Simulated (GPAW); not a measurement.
GaAs, 4 atoms in the cell. Symmetry: P6_3mc, No. 186, hexagonal system. The conventional cell has a = 3.994 Å, b = 3.994 Å, c = 6.586 Å, α = 90.00°, β = 90.00°, γ = 120.00°. Around As (site symmetry 3m) lie 4 Ga at 2.45 to 2.46 Å. Ga (site symmetry 3m) has 4 As at 2.45 to 2.46 Å as nearest neighbours. Measurements of this composition are mostly on another form, of space group No. 216.

| Item | Value |
| --- | --- |
| Program | GPAW 26.7.0 |
| Task | Wannier functions |
| Functional | PBE |
| Potentials or basis | GPAW PAW data sets (gpaw-data 1.2.1) |
| Cutoff | 600 eV |
| Basis | pw |
| k mesh | 8 × 8 × 4 |
| Occupations | fermi-dirac, width 0.05 eV |
| Spin | no spin polarisation |
| Maxiter | 150 |
| k mesh for the Wannier functions | 4 × 4 × 4 |
| Wannier start | orbitals |
| Wannier functional | var |
| Wannier space | filled bands |
| Wannier code | ASE |

Potentials or basis: GPAW PAW data sets (gpaw-data 1.2.1), pw.

The run is started by

```sh
$ OMP_NUM_THREADS=1 python run.py
```

Hardware: 1 thread of Arm Neoverse V1 (shared host).

Task: How long does it take, and how much memory?

Result: Wall time 2.5 min on 1 thread of Arm Neoverse V1, on a shared host, peak memory 0.33 GiB. Counts: scf iterations 15, plane waves 3062, bands 18, k points 35.
